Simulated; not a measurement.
SiO2:

```
Si O
1.0
     4.91656    0.00000    0.00000
    -2.45828    4.25786    0.00000
     0.00000    0.00000    5.43163
Si O
3 6
Cartesian
  2.3049 0.0000 3.6211
  1.3058 2.2618 0.0000
  -1.1524 1.9961 1.8105
  3.2409 0.6154 2.4561
  2.7632 2.4989 0.6455
  1.3708 1.1435 4.2666
  0.3049 1.7589 1.1650
  0.7826 3.6424 4.7861
  -1.0875 3.1144 2.9756
```

The cell comes from a database or a generator and needn't be the stable form of this composition.

Base run:

* Program: an electronic-structure code
* Functional: r2SCAN
* Potentials or basis: built-in PAW
* Cutoff: 500 eV
* Density cutoff: 2000 eV
* k mesh: 6 × 6 × 5
* Occupations: fermi-dirac, width 0.05 eV
* Spin: no spin polarisation

Its results: band gap on the k mesh 6.60 eV, indirect (least direct gap 6.90 eV); pressure 0.1 GPa; largest force 0.034 eV/Å.

Problem. The run is repeated on the same cell with these changes: functional from r2SCAN to BLYP; cutoff from 500 eV to 420 eV; density cutoff from 2000 eV to 1680 eV. What comes out?

Solution. Band gap on the k mesh 6.01 eV, indirect (least direct gap 6.31 eV); pressure 7.0 GPa; largest force 0.268 eV/Å.

r2SCAN gives the wider gap, since meta-GGAs in the generalised Kohn-Sham scheme recover part of the derivative discontinuity.

Caveats: the PAW data sets come from PBE, with cores solved anew for the run's functional, which leaves a small shift of forces and pressure; the potentials were made for another functional, which shifts forces and pressure (some runs).

Not every run made on this cell is shown here.

Wall time of the runs with 9 atoms in the input: BLYP band structure, 9.7 s on 4 threads of Arm Neoverse V2; r2SCAN band structure, 23 s on 4 threads of Arm Neoverse V1. Launch command: `dft run input.yaml --threads 4 --pin off --max-ram 11264MiB --backend cpu --events-out ev --progress --plain --runs-dir out`. Each time covers all that its run computed. The hosts were shared with other jobs. The program was a development build.
